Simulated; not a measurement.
**NbRh: relaxation of cell and atoms with PBEsol0**

Crystal: NbRh.

```xyz
2
Lattice="2.8420 0.0000 0.0000 0.0000 2.8420 0.0000 0.0000 0.0000 3.8090" Properties=species:S:1:pos:R:3 pbc="T T T"
Rh    1.4210    1.4210    1.9045
Nb    0.0000    0.0000    0.0000
```

| Item | Value |
| --- | --- |
| Program | unnamed code |
| Task | relaxation of cell and atoms |
| Functional | PBEsol0 |
| Potentials or basis | built-in PAW |
| Cutoff | 420 eV (not typed: the program's choice for these potentials) |
| k mesh | 5 × 5 × 4 |
| Occupations | fermi-dirac, width 0.05 eV |
| Spin | no spin polarisation |

* Relaxed volume: 15.11 Å³/atom
* Relaxed cell: a = 2.824 Å, b = 2.824 Å, c = 3.791 Å, α = 90.00°, β = 90.00°, γ = 90.00°
* Space group after relaxing (to 0.05 Å): P4/mmm (No. 123)
* Energy gained by relaxing: 3.9 meV/atom
* Ionic steps: 4
* Pressure after relaxing: 0.0 GPa
* Band gap on the k mesh: none (metal or under the smearing width)

The path:
```csv
step,energy change (eV),largest force (eV/Å),volume (Å³)
1,0.0000,0.0000,30.77
2,-0.0079,0.0000,30.26
3,-0.0080,0.0000,30.23
4,-0.0078,0.0000,30.23
```

Final structure:
```
Rh Nb
1.0
     2.82393    0.00000    0.00000
     0.00000    2.82393    0.00000
     0.00000    0.00000    3.79055
Rh Nb
1 1
Direct
  0.50000 0.50000 0.50000
  0.00000 0.00000 0.00000
```

Levels at points of the mesh, in eV from the Fermi level:
```tsv
k point	band 11	band 12	band 13	band 14	band 15	band 16	band 17	band 18	band 19
(0.00, 0.00, 0.00)	-6.70	-3.63	-3.63	-1.98	-1.86	1.77	5.02	5.03	5.03
(0.00, 0.00, -0.50)	-5.57	-3.73	-2.79	-2.79	-2.45	-1.78	1.91	2.44	2.44
```

Run time: 3.2 min on 1 × NVIDIA H100 80GB HBM3 with 2 threads of AMD EPYC 7R13 Processor (Zen 3) (shared host), peak memory 1.6 GiB.

Caveat: the k mesh is coarse (spacing up to 0.44 Å⁻¹), so the values aren't converged, least of all with exact exchange; the plane-wave basis is chosen anew once the cell has moved, so the energies of steps on either side of that aren't comparable; the PAW data sets come from PBE, with cores solved anew for the run's functional, which leaves a small shift of forces and pressure.
